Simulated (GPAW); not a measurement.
Runs of GPAW 26.7.0 on YCu. The structure is cubic, space group Pm-3m (No. 221). The conventional cell has a = 3.458 Å, b = 3.458 Å, c = 3.458 Å, α = 90.00°, β = 90.00°, γ = 90.00°. Around Y (site symmetry m-3m) lie 8 Cu at 2.99 Å. Cu (site symmetry m-3m) has 8 Y at 2.99 Å as nearest neighbours. The cell comes from a database or a generator and needn't be the stable form of this composition.

```csv
level,potentials or basis,cell,target pressure,gap on the mesh (eV),pressure (GPa),relaxed volume (Å³/atom)
PBEsol+D3(BJ),"PAW data sets generated in the run's folder for this functional, pw",relaxed,-,none,0.0,19.13
PBE,"GPAW PAW data sets (gpaw-data 1.2.1), pw",relaxed to 2 GPa,2 GPa,none,2.0,-
PBE,"GPAW PAW data sets (gpaw-data 1.2.1), pw",relaxed,-,none,0.0,(a)
PBE,"GPAW PAW data sets (gpaw-data 1.2.1), pw",relaxed to 20 GPa,20 GPa,none,20.0,-
PBE,"GPAW PAW data sets (gpaw-data 1.2.1), pw",relaxed to 5 GPa,5 GPa,none,5.1,-
PBE,"GPAW PAW data sets (gpaw-data 1.2.1), pw",relaxed to 10 GPa,10 GPa,none,10.0,-
PBEsol,"PAW data sets generated in the run's folder for this functional, pw",relaxed,-,none,0.0,20.06
PBEsol+D4,"PAW data sets generated in the run's folder for this functional, pw",relaxed,-,none,0.0,19.67
```

Alike in all rows: task relaxation of cell and atoms; no spin polarisation; k mesh 8 × 8 × 8; cutoff (eV) 600; smearing fermi-dirac 0.05 eV.

Q: Fill in the values left out.

A: (a) 21.08.

Caveats: with these Cu and Au data sets, volumes or pressures lay over 1.5 % or 2 GPa off other programs in two to four cells of ten; the real-space grid changes only in steps as the cell moves; pairwise dispersion overbinds metals, which lowers pressure and volume (some runs); the volume moved by over 15 % at a fixed basis, so the end points are rough (some runs).

A k mesh can miss the band edges, and the runs leave out spin-orbit coupling on Y.

A gap of «none» marks a metal or a gap under the smearing width.

Wall times with 2 atoms in the input: PBEsol cell relaxation, 47 s; PBE cell relaxation (5 runs), 41 to 75 s each; PBEsol+D4 cell relaxation, 64 s; PBEsol+D3(BJ) cell relaxation, 65 s. They ran on one thread of Arm Neoverse V2. Each time covers all that its run computed. The hosts were shared with other jobs.
